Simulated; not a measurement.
This log comes from an electronic-structure code, run on InS (started from an entry of an open crystallographic database). The cell was relaxed beforehand with r2SCAN.

The cell given to it:
```
CELL_PARAMETERS angstrom
4.69769 0.00000 0.00000
0.00000 10.67145 0.00000
0.00000 0.00000 3.96438
ATOMIC_POSITIONS crystal
In 0.12363 0.11937 0.00000
In 0.87637 0.88063 0.00000
In 0.62363 0.38063 0.50000
In 0.37637 0.61937 0.50000
S 0.95804 0.34449 0.00000
S 0.04196 0.65551 0.00000
S 0.45804 0.15551 0.50000
S 0.54196 0.84449 0.50000
```

The output, standing remarks left out:
```
scf.n_extra_bands = 6 over 38 filled bands (N_el = 76.0): the run solves 44 bands
Pseudopotential: In, paw, valence charge 13, recommended cutoff 500 eV (meta_gga)
Pseudopotential: S, paw, valence charge 6, recommended cutoff 500 eV (meta_gga)
Functional definition: r2SCAN0
Crystal: 8 atoms, lattice volume = 198.739 Å³
Basis set: ecut = 500 eV, 5057 PW (Γ)
Bands: 44, of which v1, the nominal top of the filled ones, is band 38 counted from 1 (37 counted from 0)
Symmetry: 8 space group operations
Space group: Pnnm (ITA 58)
k-points: 18 of 32
[warm-up without exact exchange]
SCF 1 stopped early in 4 iterations: F = -26076.135268 eV  dr2 = 4.62e-5
[exact exchange on]
SCF 2 stopped early in 6 iterations: F = -26074.583725 eV  dr2 = 7.38e-6
hybrid outer 1: dexx = +2.272e-2 eV, tail = 3.70e-5 eV
SCF 3 converged in 5 iterations: F = -26074.583533 eV  dr2 = 7.51e-10
hybrid outer 2: dexx = +1.572e-6 eV, tail = 8.73e-9 eV, Δε = 1.64e-3 eV, ΔF = 3.49e-3 eV/Å
Free energy (F): -26074.583533 eV
Fermi energy:    5.543715 eV
--- Per-component energies (eV) ---
  E_band       = -401.032634
  E_kinetic    = 1397.282856
  E_local      = -5632.895157
  E_nonlocal   = 1584.494208
  E_hartree    = 2212.714329
  E_xc         = -903.303215
  E_vxc        = -611.870508
  E_exx        = -206.096087
  E_paw        = -19238.991850
  E_vpaw       = -1182.540909
  E_vtau       = 31.259487
  E_ewald      = -5291.776631
  E_core_change = 3.987979
--- Forces (eV/Å), atoms counted from 1 ---
  atom   1  In      0.08069      0.08269      0.00000
  atom   2  In    -0.08069    -0.08269      0.00000
  atom   3  In      0.08069    -0.08269      0.00000
  atom   4  In    -0.08069      0.08269      0.00000
  atom   5  S     -0.11443    -0.12250      0.00000
  atom   6  S       0.11443      0.12250      0.00000
  atom   7  S     -0.11443      0.12250      0.00000
  atom   8  S       0.11443    -0.12250      0.00000
--- Stress (GPa, compression-positive) ---
       -1.086648       0.000000       0.000000
        0.000000      -1.711228       0.000000
        0.000000       0.000000      -1.125575
  P = ⅓ Tr σ = -1.3078 GPa (-13.078 kbar)
--- Band table (eV; the first three rows and the last of 18) ---
  k-point 0: bands = […, 3.5948, 3.6930, 4.1611, 4.6233, 4.7183, 5.3820, 8.9972, 10.2562, 10.7904, 11.3779, …]
  k-point 1: bands = […, 3.3746, 4.0551, 4.1140, 4.4747, 4.8982, 4.9913, 10.0651, 10.2768, 10.4114, 11.3283, …]
  k-point 2: bands = […, 3.6475, 3.6475, 4.4734, 4.4734, 4.6693, 4.6693, 9.6530, 9.6530, 10.5002, 10.5002, …]
  k-point 17: bands = […, 3.0997, 3.0997, 3.1852, 3.1852, 4.9585, 4.9585, 9.3439, 9.3439, 11.4339, 11.4339, …]
```

Levels at the listed points, from bands.tsv (eV from the Fermi energy, bands near the gap, counted from 0):
```tsv
# k_distance	band_33	band_34	band_35	band_36	band_37	band_38	band_39	band_40	band_41
# fermi_ev = 5.543715
# [0, 0, 0] at k_distance = 0.000000
# [0.5, 0, 0] at k_distance = 0.668753
# [0.5, 0.5, 0] at k_distance = 0.963145
# [0, 0.5, 0] at k_distance = 1.631898
# [0, 0, 0.5] at k_distance = 2.477270
# [0.5, 0, 0.5] at k_distance = 3.146023
# [0.5, 0.5, 0.5] at k_distance = 3.440415
# [0, 0.5, 0.5] at k_distance = 4.109168
# [0.346354, 0, 0] at k_distance = 5.073146
# [0, 0.276042, 0] at k_distance = 5.564081
# [0, 0.25, 0] at k_distance = 5.579414
# levels_relative_to = fermi_ev
0.000	-1.851	-1.383	-0.920	-0.825	-0.162	3.454	4.712	5.247	5.834
0.669	-1.532	-0.676	-0.676	-0.200	-0.200	4.032	4.032	5.370	5.370
0.963	-1.542	-1.297	-1.297	-0.131	-0.131	4.090	4.090	5.148	5.148
1.632	-1.682	-1.117	-1.117	-0.500	-0.500	3.600	3.600	5.525	5.525
2.477	-1.896	-1.070	-1.070	-0.874	-0.874	4.109	4.109	4.957	4.957
3.146	-2.470	-2.172	-2.172	-1.288	-1.288	4.525	4.525	5.795	5.795
3.440	-2.444	-2.358	-2.358	-0.585	-0.585	3.800	3.800	5.890	5.890
4.109	-1.896	-1.142	-1.142	-0.764	-0.764	4.195	4.195	4.948	4.948
5.073	-1.221	-0.957	-0.823	-0.784	0.217	3.703	4.659	5.071	5.630
5.564	-1.734	-1.275	-0.985	-0.821	-0.131	3.263	4.280	5.358	5.708
5.579	-1.763	-1.292	-0.974	-0.830	-0.118	3.268	4.351	5.341	5.728
```
In order the rows are Γ, X, S, Y, Z, U, R, T, Γ–X (0.69), Y–Γ (0.45), Y–Γ (0.50).

Question: Write the input file that gave this output.

Answer:
```yaml
crystal:
  # lattice and atoms as above
kpoints:
  mp_grid: { grid: [4, 2, 4] }
  band_path:
    path:
      - [0.0, 0.0, 0.0]
      - [0.5, 0.0, 0.0]
      - [0.5, 0.5, 0.0]
      - [0.0, 0.5, 0.0]
      - [0.0, 0.0, 0.5]
      - [0.5, 0.0, 0.5]
      - [0.5, 0.5, 0.5]
      - [0.0, 0.5, 0.5]
      - [0.346354, 0.0, 0.0]
      - [0.0, 0.276042, 0.0]
      - [0.0, 0.25, 0.0]
    npoints: 1
hamiltonian:
  xc: r2scan0
scf:
  occupations: { method: fixed }
  n_extra_bands: 6
output:
  forces: true
  stress: true
  eigenvalues: true
```
A single point prints forces and stress when the output block asks for them. The term E_vtau belongs to a meta-GGA, which reads the kinetic-energy density. Not every key shows in the log; this is the file that was used.

Run as `dft run input.yaml --threads 4 --pin off --max-ram 7372MiB --backend cpu --events-out ev --progress --plain --runs-dir out`. It took 3.3 min on 4 threads of Intel(R) Xeon(R) Platinum 8488C (Sapphire Rapids), with other jobs on the host; peak host memory 6 GiB.

Spin-unpolarised throughout; all numbers are computed.

Spin-orbit coupling is left out, which matters wherever the heavy atoms make up the band edges.

The stress of a hybrid is loosely converged in these runs.

The meshes of the hybrids are coarse, so their gaps aren't converged to the digits shown.
